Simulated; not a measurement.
## How far is PAW off for YRh?

```yaml
crystal:
  lattice:
    - [3.40700, 0.00000, 0.00000]
    - [0.00000, 3.40700, 0.00000]
    - [0.00000, 0.00000, 3.40700]
  atoms:
    - { symbol: Y, position: [0.50000, 0.50000, 0.50000] }
    - { symbol: Rh, position: [0.00000, 0.00000, 0.00000] }
```

Atoms are numbered in the order listed.

The conventional cell has a = 3.407 Å, b = 3.407 Å, c = 3.407 Å, α = 90.00°, β = 90.00°, γ = 90.00°. Around Y (atom 1) lie 8 Rh at 2.95 Å. Rh (atom 2) has 8 Y at 2.95 Å as nearest neighbours.

The cell is COD entry 2310893, as deposited and not checked against the literature; nothing was relaxed.

Levels of theory: DFT, PBEsol, PAW with the program's default frozen-core files, scalar-relativistic; DFT, PBEsol, all-electron LAPW, scalar-relativistic.

For PAW: a Γ-centred 11×11×11 k mesh, Fermi–Dirac smearing of 0.08 eV, cutoff 420 eV, no spin polarisation; the PAW files were made with PBE, and the program remakes their frozen cores for this functional. LAPW targets a basis error of 0.25 meV/atom. The runs share mesh, smearing and spin set-up. Plane-wave (PAW) pressures include the program's estimate of the Pulay term.

Stress and pressure are positive in compression.

Levels count from the Fermi level.

```
                      quantity     PAW    LAPW
                pressure (GPa)   -2.45   -2.45
highest filled level at R (eV)  -0.618  -0.618
highest filled level at M (eV)  -0.664  -0.664
  lowest empty level at M (eV)   0.244   0.244
```

Time and hardware: of two timed runs behind this (inputs of 2 atoms), the shorter took 4.2 s of wall time and the longer 22 s, on one thread (processor not recorded). The program was a development build.
